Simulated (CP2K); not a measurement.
# Co (P-1) in CP2K: a series of runs

The runs below take Co through single point, with PBE.

Everything below comes from runs of CP2K 2026.2. Logs are shortened: lines on timing, memory, paths and dates and some standing lists are left out, and cuts for length are marked.

## Step 1: The structure

The typed cell holds 2 atoms: a = 4.849 Å, b = 2.437 Å, c = 2.401 Å, α = 107.69°, β = 110.08°, γ = 109.82°.

This isn't the form of Co at room conditions, which is hcp.

## Step 2: Single point, PBE, collinear spin, ferromagnetic start

co_scf.inp

```
&GLOBAL
  PROJECT co_scf
  RUN_TYPE ENERGY_FORCE
  PRINT_LEVEL LOW
&END GLOBAL
&FORCE_EVAL
  METHOD QS
  STRESS_TENSOR ANALYTICAL
  &DFT
    BASIS_SET_FILE_NAME BASIS_MOLOPT_UZH
    POTENTIAL_FILE_NAME POTENTIAL_UZH
    UKS T
    MULTIPLICITY 5
    &MGRID
      CUTOFF 850
      REL_CUTOFF 60
      NGRIDS 5
    &END MGRID
    &QS
      METHOD GPW
      EPS_DEFAULT 1.0E-10
    &END QS
    &KPOINTS
      SCHEME MONKHORST-PACK 5 10 10
      GAMMA_CENTERED T
      SYMMETRY T
      SYMMETRY_BACKEND SPGLIB
    &END KPOINTS
    &SCF
      SCF_GUESS ATOMIC
      EPS_SCF 1.0E-6
      MAX_SCF 150
      ADDED_MOS 16 20
      CHOLESKY OFF
      EPS_EIGVAL 1.0E-7
      &DIAGONALIZATION ON
        ALGORITHM STANDARD
      &END DIAGONALIZATION
      &MIXING ON
        METHOD PULAY_MIXING
        ALPHA 0.4
        BETA 1.5
        NBUFFER 6
      &END MIXING
      &SMEAR ON
        METHOD FERMI_DIRAC
        ELECTRONIC_TEMPERATURE [K] 580.226
      &END SMEAR
    &END SCF
    &XC
      &XC_FUNCTIONAL PBE
      &END XC_FUNCTIONAL
    &END XC
    &PRINT
      &KPOINTS ON
      &END KPOINTS
      &MULLIKEN ON
      &END MULLIKEN
      &MO ON
        ENERGIES T
        OCCUPATION_NUMBERS T
        &EACH
          QS_SCF 0
        &END EACH
        ADD_LAST NUMERIC
      &END MO
    &END PRINT
  &END DFT
  &SUBSYS
    &CELL
      A 4.8494620121 0.0000000000 0.0000000000
      B -0.8263757990 2.2930468576 0.0000000000
      C -0.8243669822 -1.0724507156 1.9831171212
      PERIODIC XYZ
    &END CELL
    &COORD
      SCALED
      Co  0.0000000000 0.0000000000 0.0000000000
      Co  0.5000000000 0.0000000000 0.0000000000
    &END COORD
    &KIND Co
      BASIS_SET DZVP-MOLOPT-PBE-GTH-q17
      POTENTIAL GTH-PBE-q17
      MAGNETIZATION 2.0
    &END KIND
    &PRINT
      &ATOMIC_COORDINATES ON
      &END ATOMIC_COORDINATES
      &CELL ON
      &END CELL
      &SYMMETRY ON
      &END SYMMETRY
    &END PRINT
  &END SUBSYS
  &PRINT
    &FORCES ON
    &END FORCES
    &STRESS_TENSOR ON
    &END STRESS_TENSOR
  &END PRINT
&END FORCE_EVAL
```

Potentials or basis: POTENTIAL_UZH Co GTH-PBE-q17; DZVP-MOLOPT-PBE-GTH basis.

On the command line:

```sh
$ OMP_NUM_THREADS=1 cp2k.psmp -i co_scf.inp -o co_scf.out
```

co_scf.out:

```text

 CP2K| version string:                                       CP2K version 2026.2
 CP2K| Input file name                                                co_scf.inp

 GLOBAL| Force Environment number                                              1
 GLOBAL| Basis set file name                                    BASIS_MOLOPT_UZH
 GLOBAL| Potential file name                                       POTENTIAL_UZH
 GLOBAL| MM Potential file name                                     MM_POTENTIAL
 GLOBAL| Coordinate file name                                      __STD_INPUT__
 GLOBAL| Method name                                                        CP2K
 GLOBAL| Project name                                                     co_scf
 GLOBAL| Run type                                                   ENERGY_FORCE
 GLOBAL| FFT library                                                       FFTW3
[... 8 lines left out ...]
 GLOBAL| CPU model name                                                  UNKNOWN

 CELL| Volume [angstrom^3]:                                            22.052349
 CELL| Vector a [angstrom]:       4.849     0.000     0.000   |a| =     4.849462
 CELL| Vector b [angstrom]:      -0.826     2.293     0.000   |b| =     2.437409
 CELL| Vector c [angstrom]:      -0.824    -1.072     1.983   |c| =     2.400518
 CELL| Angle (b,c), alpha [degree]:                                   107.690055
 CELL| Angle (a,c), beta  [degree]:                                   110.084899
 CELL| Angle (a,b), gamma [degree]:                                   109.818316
 CELL| Numerically orthorhombic:                                              NO
 CELL| Periodicity                                                           XYZ

 CELL_REF| Volume [angstrom^3]:                                        22.052349
 CELL_REF| Vector a [angstrom     4.849     0.000     0.000   |a| =     4.849462
 CELL_REF| Vector b [angstrom    -0.826     2.293     0.000   |b| =     2.437409
 CELL_REF| Vector c [angstrom    -0.824    -1.072     1.983   |c| =     2.400518
 CELL_REF| Angle (b,c), alpha [degree]:                               107.690055
 CELL_REF| Angle (a,c), beta  [degree]:                               110.084899
 CELL_REF| Angle (a,b), gamma [degree]:                               109.818316
 CELL_REF| Numerically orthorhombic:                                          NO
 CELL_REF| Periodicity                                                       XYZ
[... 9 lines left out ...]
 TOTAL NUMBERS AND MAXIMUM NUMBERS

  Total number of            - Atomic kinds:                                   1
                             - Atoms:                                          2
                             - Shell sets:                                     2
                             - Shells:                                        16
                             - Primitive Cartesian functions:                 12
                             - Cartesian basis functions:                     62
                             - Spherical basis functions:                     52

  Maximum angular momentum of- Orbital basis functions:                        3
                             - Local part of the GTH pseudopotential:          2
                             - Non-local part of the GTH pseudopotential:      3

 MODULE QUICKSTEP: ATOMIC COORDINATES IN ANGSTROM

   Atom Kind Element         X             Y             Z       Z(eff)     Mass
      1    1 Co   27      0.000000      0.000000      0.000000  17.0000  58.9332
      2    1 Co   27      2.424731      0.000000      0.000000  17.0000  58.9332

 Crystal Symmetry Information
       International Symbol:                                                 P-1
       Point Group Symbol:                                                    -1
       Schoenflies Symbol:                                                  Ci^1
       Number of Symmetry Operations:                                          4

 SCF PARAMETERS         Density guess:                                    ATOMIC
                        --------------------------------------------------------
                        max_scf:                                             150
                        max_scf_history:                                       0
                        max_diis:                                              4
[... 5 lines left out ...]
                        --------------------------------------------------------
                        level_shift [a.u.]:                             0.000000
                        added MOs                                        16   20
                        --------------------------------------------------------
                        Mixing method:                              PULAY_MIXING
                                                charge density mixing in g-space
                        --------------------------------------------------------
[... 9 lines left out ...]
 *******************************************************************************
 BRILLOUIN| K-point scheme                                        Monkhorst-Pack
 BRILLOUIN| K-Point grid                                             5   10   10
 BRILLOUIN| Gamma-centered k-point mesh                                     ON
 BRILLOUIN| K-point symmetry accuracy                               0.100000E-05
 BRILLOUIN| K-Point point group symmetrization                                ON
 BRILLOUIN| Symmetry backend                                             SPGLIB
 BRILLOUIN| Symmetry reduction method                                    SPGLIB
 BRILLOUIN| Wavefunction type                                            COMPLEX
 BRILLOUIN| List of Kpoints [2 Pi/Bohr]                                      252
 BRILLOUIN| Number           Weight            X              Y              Z
 BRILLOUIN|     1           0.00400       -0.40000       -0.40000       -0.40000
 BRILLOUIN|     2           0.00400       -0.40000       -0.40000       -0.30000
 BRILLOUIN|     3           0.00400       -0.40000       -0.40000       -0.20000
 BRILLOUIN|     4           0.00400       -0.40000       -0.40000       -0.10000
 BRILLOUIN|     5           0.00400       -0.40000       -0.40000        0.00000
 BRILLOUIN|     6           0.00400       -0.40000       -0.40000        0.10000
[... 32 lines left out ...]
 BRILLOUIN|    39           0.00400       -0.40000       -0.10000        0.40000
 BRILLOUIN|    40           0.00400       -0.40000       -0.10000        0.50000
 [... further k-points ...]
 *******************************************************************************

 Extrapolation method: initial_guess

 Spin 1

 Number of electrons:                                                         19
 Number of occupied orbitals:                                                 19
 Number of molecular orbitals:                                                35

 Spin 2

 Number of electrons:                                                         15
 Number of occupied orbitals:                                                 15
 Number of molecular orbitals:                                                35

 Number of orbital functions:                                                 52
 Number of independent orbital functions:                                     52

 SCF WAVEFUNCTION OPTIMIZATION

  Step     Update method      Time    Convergence         Total energy    Change
  ------------------------------------------------------------------------------
     1 NoMix/Diag. 0.40E+00    9.0     0.59987678      -291.1178883719 -2.91E+02
     2 Pulay/Diag. 0.40E+00   10.1     0.01829092      -289.5783499403  1.54E+00
     3 Pulay/Diag. 0.40E+00   10.1     0.03783834      -290.6413789225 -1.06E+00
     4 Pulay/Diag. 0.40E+00   10.4     0.00189199      -290.5035657288  1.38E-01
     5 Pulay/Diag. 0.40E+00   10.1     0.00157563      -290.6359349372 -1.32E-01
     6 Pulay/Diag. 0.40E+00   10.1     0.00016795      -290.7388240705 -1.03E-01
     7 Pulay/Diag. 0.40E+00   10.1     0.00030491      -290.7359234957  2.90E-03
     8 Pulay/Diag. 0.40E+00   10.1     0.00001984      -290.7333495982  2.57E-03
     9 Pulay/Diag. 0.40E+00   10.1     0.00003329      -290.7329164243  4.33E-04
    10 Pulay/Diag. 0.40E+00   10.1     0.00003397      -290.7328489001  6.75E-05
    11 Pulay/Diag. 0.40E+00   10.1     0.00000560      -290.7328323432  1.66E-05
    12 Pulay/Diag. 0.40E+00   10.2     0.00000055      -290.7328726546 -4.03E-05

  *** SCF run converged in    12 steps ***

  Electronic density on regular grids:        -33.9999999643        0.0000000357
  Core density on regular grids:               33.9999999992       -0.0000000008
  Total charge density on r-space grids:        0.0000000349
  Total charge density g-space grids:           0.0000000349

  Overlap energy of the core charge distribution:               0.00000000000000
  Self energy of the core charge distribution:               -460.66843556502516
  Core Hamiltonian energy:                                    129.43821559052063
  Hartree energy:                                              70.56214276882442
  Exchange-correlation energy:                                -30.06401405205730
  Electronic entropic energy:                                  -0.00078139986748
  Fermi energy:                                                 0.51265519378740

  Total energy:                                              -290.73287265455099
  Total energy (extrapolated to T->0):                       -290.73248195461724

 MO| ALPHA EIGENVALUES AND OCCUPATION NUMBERS FOR K POINT 1
 MO|
 MO|  Index      Eigenvalue [a.u.]        Eigenvalue [eV]             Occupation
 MO|      1              -3.038580             -82.683979               1.000000
 MO|      2              -3.037810             -82.663005               1.000000
 MO|      3              -1.693035             -46.069835               1.000000
 MO|      4              -1.692323             -46.050464               1.000000
 MO|      5              -1.690671             -46.005488               1.000000
 MO|      6              -1.689368             -45.970032               1.000000
[... 27 lines left out ...]
 MO|     34               2.215631              60.290384               0.000000
 MO|     35               2.333107              63.487063               0.000000
 MO| Sum:                                                              18.000000
 MO| E(Fermi):            0.512655 a.u.         13.950057 eV
[... 529 lines left out ...]
 MO|     34               2.054029              55.892977               0.000000
 MO|     35               2.100938              57.169430               0.000000
 MO| Sum:                                                              15.999797
 MO| E(Fermi):            0.512655 a.u.         13.950057 eV

 [... the levels of further k-points ...]

  Integrated spin density:                                          3.6415319922
  Integrated absolute spin density:                                 3.8605073428

 !-----------------------------------------------------------------------------!
                     Mulliken Population Analysis

 #  Atom  Element  Kind  Atomic population (alpha,beta) Net charge  Spin moment
       1     Co       1         9.410383     7.589617     0.000000     1.820766
       2     Co       1         9.410383     7.589617    -0.000000     1.820766
 # Total charge and spin       18.820766    15.179234    -0.000000     3.641532

 !-----------------------------------------------------------------------------!

 ENERGY| Total FORCE_EVAL ( QS ) energy [hartree]           -290.732867348757907

 FORCES| Atomic forces [hartree/bohr]
 FORCES|   Atom     x               y               z               |f|
 FORCES|      1 -9.47814811E-15  2.81593330E-14  1.88313571E-14   3.51767443E-14
 FORCES|      2  3.04107321E-13  3.06143815E-14  9.74704897E-15   3.05799784E-13
 FORCES| Sum     2.94629173E-13  5.87737145E-14  2.85784061E-14
 FORCES| Total atomic force                                       3.01790365E-13

 STRESS| Analytical stress tensor [bar]
 STRESS|                        x                   y                   z
 STRESS|      x        1.73015190950E+04   6.05707938255E+03  -1.40828256367E+04
 STRESS|      y        6.05707938255E+03   4.34416940851E+03  -3.21491867979E+04
 STRESS|      z       -1.40828256367E+04  -3.21491867979E+04   1.79981280812E+04
 STRESS| 1/3 Trace                                             1.32146055282E+04
 STRESS| Determinant                                          -1.25667608264E+13

 STRESS| Eigenvectors and eigenvalues of the analytical stress tensor [bar]
 STRESS|                        1                   2                   3
 STRESS| Eigenvalues  -2.21724261274E+04   1.11967620165E+04   5.06194806956E+04
 STRESS|      x           0.114087998945     -0.906152718769      0.407272855424
 STRESS|      y           0.755754750511      0.345250447083      0.556450254622
 STRESS|      z           0.644840046505     -0.244314099179     -0.724218154541
```

Run time: 2.3 min. Hardware: 1 thread of Arm Neoverse V2, shared host; peak memory 0.49 GiB.

What came out:

```yaml
Free_energy: -7911.2437 eV
Pressure: 1.3 GPa
Net_moment: 3.64 μB per cell
Absolute_moment: 3.86 μB per cell
Site_moments: Co +1.82 μB
```

Caveat: the basis of atomic orbitals isn't converged, which shifts pressures, moduli and gaps.

## Step 3: Single point, PBE, collinear spin, ferromagnetic start

co_scf.inp, as its differences from that of step 2:

```diff
@@ -12,3 +12,3 @@
     UKS T
-    MULTIPLICITY 5
+    MULTIPLICITY 9
     &MGRID
@@ -32,3 +32,3 @@
       MAX_SCF 150
-      ADDED_MOS 16 20
+      ADDED_MOS 16 24
       CHOLESKY OFF
@@ -83,3 +83,3 @@
       POTENTIAL GTH-PBE-q17
-      MAGNETIZATION 2.0
+      MAGNETIZATION 3.5
     &END KIND
```

Potentials or basis: POTENTIAL_UZH Co GTH-PBE-q17; DZVP-MOLOPT-PBE-GTH basis.

On the command line:

```sh
$ OMP_NUM_THREADS=1 cp2k.psmp -i co_scf.inp -o co_scf.out
```

Run time: 2.3 min. Hardware: 1 thread of Arm Neoverse V2, shared host; peak memory 0.48 GiB.

It converged, with:

* Free energy: -7911.2437 eV
* Pressure: 1.3 GPa
* Net moment: 3.64 μB per cell
* Absolute moment: 3.86 μB per cell
* Site moments: Co +1.82 μB

Stress tensor (GPa, compression positive):
```
 1.73  0.61 -1.41
 0.61  0.43 -3.21
-1.41 -3.21  1.80
```

Caveat: the basis of atomic orbitals isn't converged, which shifts pressures, moduli and gaps.

## Step 4: Single point, PBE

co_scf.inp, as its differences from that of step 3:

```diff
@@ -11,4 +11,2 @@
     POTENTIAL_FILE_NAME POTENTIAL_UZH
-    UKS T
-    MULTIPLICITY 9
     &MGRID
@@ -31,4 +29,4 @@
       EPS_SCF 1.0E-6
-      MAX_SCF 150
-      ADDED_MOS 16 24
+      MAX_SCF 100
+      ADDED_MOS 16
       CHOLESKY OFF
@@ -39,6 +37,6 @@
       &MIXING ON
-        METHOD PULAY_MIXING
+        METHOD BROYDEN_MIXING
         ALPHA 0.4
         BETA 1.5
-        NBUFFER 6
+        NBUFFER 8
       &END MIXING
@@ -83,3 +81,2 @@
       POTENTIAL GTH-PBE-q17
-      MAGNETIZATION 3.5
     &END KIND
```

Potentials or basis: POTENTIAL_UZH Co GTH-PBE-q17; DZVP-MOLOPT-PBE-GTH basis.

On the command line:

```sh
$ OMP_NUM_THREADS=1 cp2k.psmp -i co_scf.inp -o co_scf.out
```

co_scf.out:

```text

 CP2K| version string:                                       CP2K version 2026.2
 CP2K| Input file name                                                co_scf.inp

 GLOBAL| Force Environment number                                              1
 GLOBAL| Basis set file name                                    BASIS_MOLOPT_UZH
 GLOBAL| Potential file name                                       POTENTIAL_UZH
 GLOBAL| MM Potential file name                                     MM_POTENTIAL
 GLOBAL| Coordinate file name                                      __STD_INPUT__
 GLOBAL| Method name                                                        CP2K
 GLOBAL| Project name                                                     co_scf
 GLOBAL| Run type                                                   ENERGY_FORCE
 GLOBAL| FFT library                                                       FFTW3
[... 8 lines left out ...]
 GLOBAL| CPU model name                                                  UNKNOWN

 CELL| Volume [angstrom^3]:                                            22.052349
 CELL| Vector a [angstrom]:       4.849     0.000     0.000   |a| =     4.849462
[... 728 lines left out ...]
       2     Co       1         17.000000                              0.000000
 # Total charge                             34.000000                 -0.000000

 !-----------------------------------------------------------------------------!

 ENERGY| Total FORCE_EVAL ( QS ) energy [hartree]           -290.701245174876135

 FORCES| Atomic forces [hartree/bohr]
 FORCES|   Atom     x               y               z               |f|
 FORCES|      1 -1.76134511E-15 -5.67609515E-15  5.00385613E-14   5.03902571E-14
 FORCES|      2  3.35339719E-13 -2.68225634E-14  1.57644945E-14   3.36779893E-13
 FORCES| Sum     3.33578374E-13 -3.24986585E-14  6.58030558E-14
 FORCES| Total atomic force                                       3.41556345E-13

 STRESS| Analytical stress tensor [bar]
 STRESS|                        x                   y                   z
 STRESS|      x       -1.00466313189E+05  -2.40173670545E+03  -4.61376403174E+04
 STRESS|      y       -2.40173670545E+03  -1.21363571975E+05  -9.61092417279E+03
 STRESS|      z       -4.61376403174E+04  -9.61092417279E+03  -9.83924113769E+04
 STRESS| 1/3 Trace                                            -1.06740765514E+05
 STRESS| Determinant                                          -9.33631742563E+14

 STRESS| Eigenvectors and eigenvalues of the analytical stress tensor [bar]
 STRESS|                        1                   2                   3
 STRESS| Eigenvalues  -1.48253713889E+05  -1.19086731016E+05  -5.28818516365E+04
 STRESS|      x           0.669919043794     -0.268767623909     -0.692078347516
 STRESS|      y           0.302212499813      0.950169125757     -0.076460691964
 STRESS|      z           0.678141636916     -0.157932253820      0.717761327660
```

Wall time 69 s (1 thread of Arm Neoverse V2, shared host); peak memory 0.36 GiB.

What came out:

```yaml
Free_energy: -7910.3832 eV
Pressure: -10.7 GPa
Band_gap_on_the_k_mesh: none (metal or under the smearing width)
```

Caveat: the basis of atomic orbitals isn't converged, which shifts pressures, moduli and gaps; the run has no spin polarisation.

(Continued in part 2 of 2.)
